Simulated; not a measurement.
**LuTe under changes of volume**

One of the cells (27.564 Å³/atom); the others are scaled copies at fixed shape and fractional positions:

```
Lu Te
1.0
     4.00517    0.00000    0.00000
    -2.00259    3.46858    0.00000
     0.00000    0.00000    3.96830
Lu Te
1 1
Direct
  0.00000 0.00000 0.50000
  0.66667 0.33333 0.00000
```

The cell comes from a database or a generator and needn't be the stable form of this composition.

- Program: an electronic-structure code
- Functional: PBE
- Potentials or basis: built-in PAW
- Cutoff: 420 eV (not typed: the program's choice for these potentials)
- k mesh: 8 × 8 × 7
- Occupations: fermi-dirac, width 0.05 eV
- Spin: no spin polarisation

| volume (Å³/atom) | energy over the lowest point (meV/atom) | pressure (GPa) |
| --- | --- | --- |
| 25.910 | 33.53 | 5.7 |
| 26.462 | 17.16 | 3.9 |
| 27.013 | 6.48 | 2.3 |
| 27.564 | 0.93 | 0.9 |
| 28.116 | 0.00 | -0.3 |
| 28.667 | ? | ? |
| 29.218 | 10.17 | -2.5 |

Q: What does the run at 28.667 Å³/atom give?

A: Energy over the lowest point 3.22 meV/atom; pressure -1.5 GPa.

Worked out: A Birch-Murnaghan fit of order 3 (a polynomial in V^(-2/3)) to the other rows has its minimum at 27.96 Å³/atom with B0 = V·E''(V) = 63 GPa and B' = 4.3 at fixed shape and positions, which overstates the stiffness. It gives 3.21 meV/atom at 28.667 Å³/atom, against the run's 3.22, and -dE/dV = -1.5 GPa, against -1.5.

Energies are extrapolated to zero smearing.

Time and hardware: 7 timed runs behind this (PBE single point; inputs of 2 atoms) took 3.2 to 4.7 s of wall time each (median 3.9 s), on 2 threads of Arm Neoverse V1. Launch command: `dft run input.yaml --threads 2 --pin off --max-ram 5120MiB --backend cpu --events-out ev --progress --plain --runs-dir out`. The hosts were shared with other jobs. The program was a development build.
